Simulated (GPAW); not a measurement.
Crystal: CuI (Marshite).

```
I Cu
1.0
     0.00000    3.03150    3.03150
     3.03150    0.00000    3.03150
     3.03150    3.03150    0.00000
I Cu
1 1
Direct
  0.00000 0.00000 0.00000
  0.75000 0.75000 0.75000
```

| Quantity | Value |
| --- | --- |
| Program | GPAW 26.7.0 |
| Task | relaxation of cell and atoms |
| Functional | PBEsol |
| Potentials or basis | PAW data sets generated in the run's folder for this functional |
| Cutoff | 600 eV |
| Basis | pw |
| k mesh | 8 × 8 × 8 |
| Occupations | fermi-dirac, width 0.05 eV |
| Spin | no spin polarisation |

At the start: pressure -1.9 GPa; volume 27.86 Å³/atom.

Task: Where does the relaxation end?

Result: Over 4 steps the energy falls by 7.2 meV/atom and the volume is 26.65 Å³/atom (-4.4 %); space group F-43m (No. 216, to 0.05 Å).

The path:
| step | energy change (eV) | largest force (eV/Å) | pressure (GPa) | volume (Å³) |
| --- | --- | --- | --- | --- |
| 1 | 0.0000 | 0.0000 | -1.93 | 55.72 |
| 2 | -0.0043 | 0.0000 | -1.65 | 55.32 |
| 3 | -0.0143 | 0.0000 | 0.14 | 53.13 |
| 4 | -0.0145 | 0.0000 | -0.01 | 53.29 |

Final structure:
```xyz
2
Lattice="0.0000 2.9868 2.9868 2.9868 0.0000 2.9868 2.9868 2.9868 0.0000" Properties=species:S:1:pos:R:3 pbc="T T T"
I     0.0000    0.0000    0.0000
Cu    4.4802    4.4802    4.4802
```

Caveat: with this Cu data set, volumes or pressures lay over 1.5 % or 2 GPa off other programs in two to four cells of ten; the real-space grid changes only in steps as the cell moves.

The PBEsol cell relaxation behind this (2 atoms in its input) took 89 s on one thread of AMD EPYC 7R43 (Zen 3). The host was shared with other jobs, which can slow a run.
